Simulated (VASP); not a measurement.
Runs of VASP 6.6.1 on Sb2Ru. The structure is orthorhombic, space group Pnnm (No. 58). The conventional cell has a = 5.951 Å, b = 6.674 Å, c = 3.179 Å, α = 90.00°, β = 90.00°, γ = 90.00°. Sb (site symmetry m) has 3 Ru at 2.63 to 2.65 Å and 1 Sb at 2.86 Å as nearest neighbours. Ru (site symmetry 2/m) has 6 Sb at 2.63 to 2.65 Å as nearest neighbours. 

```tsv
task	level	potentials or basis	spin	cell	cutoff (eV)	k mesh for the DOS	occupations for the DOS	pressure (GPa)	largest force (eV/Å)
relaxation of cell and atoms	PBEsol	VASP PAW PBE potentials, release 64 (Sb, Ru_pv)	off	relaxed	600	-	-	0.0	0.01
band structure	PBEsol	VASP PAW PBE potentials, release 64 (Sb, Ru_pv)	SOC, no magnetisation	Pnnm, 21.0 Å³/atom	520	-	-	0.1	0.01
band structure	PBEsol	VASP PAW PBE potentials, release 64 (Sb, Ru_pv)	off	Pnnm, 21.0 Å³/atom	520	-	-	0.0	-
band structure	LDA	VASP PAW LDA potentials, release 64 (Sb, Ru_pv)	off	Pnnm, 21.0 Å³/atom	520	-	-	-2.3	(a)
```

Alike in all rows: k mesh 6 × 6 × 12; smearing methfessel-paxton 0.1 eV.

Q: Estimate the missing entries.

A: (a) 0.06.

Caveats: the PAW data sets were made with another functional, which shifts forces and pressure a little (some runs).

Wall-clock times with 6 atoms in the input: LDA band structure, 1.9 min; PBEsol band structure, 2.4 min; PBEsol cell relaxation, 5.7 min; PBEsol band structure with spin-orbit coupling, 16 min. They ran on 4 MPI ranks of Intel Xeon 6975P-C (Granite Rapids). The times give a sense of scale, and aren't a controlled comparison. The hosts were shared, so the times are rough.
